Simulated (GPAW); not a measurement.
Crystal: InAs.

```xyz
4
Lattice="4.3114 0.0000 0.0000 -2.1557 3.7338 0.0000 0.0000 0.0000 7.0888" Properties=species:S:1:pos:R:3 pbc="T T T"
In    0.0000    2.4892    0.0042
In    2.1557    1.2446    3.5486
As    0.0000    2.4892    2.6577
As    2.1557    1.2446    6.2021
```

Measurements of this composition are mostly on another form, of space group No. 216.

| Quantity | Value |
| --- | --- |
| Program | GPAW 26.7.0 |
| Task | relaxation of cell and atoms |
| Functional | revTPSS |
| Dispersion | D3(BJ) |
| Potentials or basis | GPAW PAW data sets (gpaw-data 1.2.1) |
| Cutoff | 600 eV |
| Basis | pw |
| k mesh | 5 × 5 × 3 |
| Occupations | fermi-dirac, width 0.05 eV |
| Spin | no spin polarisation |

At the start: pressure -2.5 GPa; volume 28.53 Å³/atom.

Task: Where does the relaxation end?

Result: Over 16 steps the energy falls by 10.5 meV/atom and the volume is 27.19 Å³/atom (-4.7 %); space group P6_3mc (No. 186, to 0.05 Å).

Step by step:
```tsv
step	energy change (eV)	largest force (eV/Å)	pressure (GPa)	volume (Å³)
1	0.0000	0.0208	-2.50	114.11
2	-0.0059	0.0176	-2.33	113.73
3	-0.0157	0.0118	-2.01	113.00
4	-0.0269	0.0035	-1.54	111.98
5	-0.0363	0.0061	-0.94	110.74
6	-0.0413	0.0135	-0.24	109.38
7	-0.0406	0.0089	0.52	108.02
8	-0.0406	0.0085	0.51	108.03
9	-0.0407	0.0077	0.49	108.07
10	-0.0409	0.0069	0.46	108.12
11	-0.0411	0.0056	0.42	108.19
12	-0.0413	0.0040	0.37	108.27
13	-0.0415	0.0024	0.32	108.36
14	-0.0417	0.0008	0.26	108.47
15	-0.0419	0.0009	0.19	108.60
16	-0.0420	0.0022	0.10	108.75
```

Final structure:
```
CELL_PARAMETERS angstrom
4.24427 0.00000 0.00000
-2.12214 3.67565 0.00000
0.00000 0.00000 6.97071
ATOMIC_POSITIONS crystal
In 0.33333 0.66667 0.00071
In 0.66667 0.33333 0.50071
As 0.33333 0.66667 0.37479
As 0.66667 0.33333 0.87479
```

Caveat: the real-space grid changes only in steps as the cell moves; the PAW data sets were made with another functional, which shifts forces and pressure a little.

Cost: the revTPSS+D3(BJ) cell relaxation behind this (4 atoms in its input) took 20 min on one thread of Intel Xeon Platinum 8375C (Ice Lake). The host was shared with other jobs.
